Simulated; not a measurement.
Input and command of a plane-wave DFT calculation:

```yaml
crystal:
  lattice:
    - [5.1789168726, 0.0, 0.0]
    - [0.0, 5.2445651146, 0.0]
    - [-0.9610454621, 0.0, 5.3252661751]
  atoms:
    - { symbol: Ta, position: [0.2911, 0.0472, 0.2151] }
    - { symbol: Ta, position: [0.7089, 0.5472, 0.2849] }
    - { symbol: Ta, position: [0.7089, 0.9528, 0.7849] }
    - { symbol: Ta, position: [0.2911, 0.4528, 0.7151] }
    - { symbol: "N", position: [0.4402, 0.7546, 0.4782] }
    - { symbol: "N", position: [0.5598, 0.2546, 0.0218] }
    - { symbol: "N", position: [0.5598, 0.2454, 0.5218] }
    - { symbol: "N", position: [0.4402, 0.7454, 0.9782] }
    - { symbol: O, position: [0.0636, 0.3244, 0.3476] }
    - { symbol: O, position: [0.9364, 0.8244, 0.1524] }
    - { symbol: O, position: [0.9364, 0.6756, 0.6524] }
    - { symbol: O, position: [0.0636, 0.1756, 0.8476] }
basis:
  ecutwfc: 420
kpoints:
  mp_grid: { grid: [4, 4, 4] }
hamiltonian:
  xc: pbe
scf:
  occupations: { method: gaussian, width: 0.1 }
output:
  forces: true
  stress: true
  eigenvalues: true
```

```bash
dft run input.yaml --threads 2 --pin off --max-ram 3584MiB --backend cpu --events-out ev --progress --plain --runs-dir out
```

Processor: Intel(R) Xeon(R) 6975P-C (Granite Rapids), 2 threads, on a host shared with other jobs.

How long does it run, and how much memory does it take?

About 4.4 s on 2 threads of Intel(R) Xeon(R) 6975P-C (Granite Rapids) (shared host), peak memory 0.6 GiB. It solves 60 bands at 30 k points (the mesh reduced by the symmetry that the task leaves, which can be less than the crystal's) with about 2845 plane waves, in 8 SCF iterations.
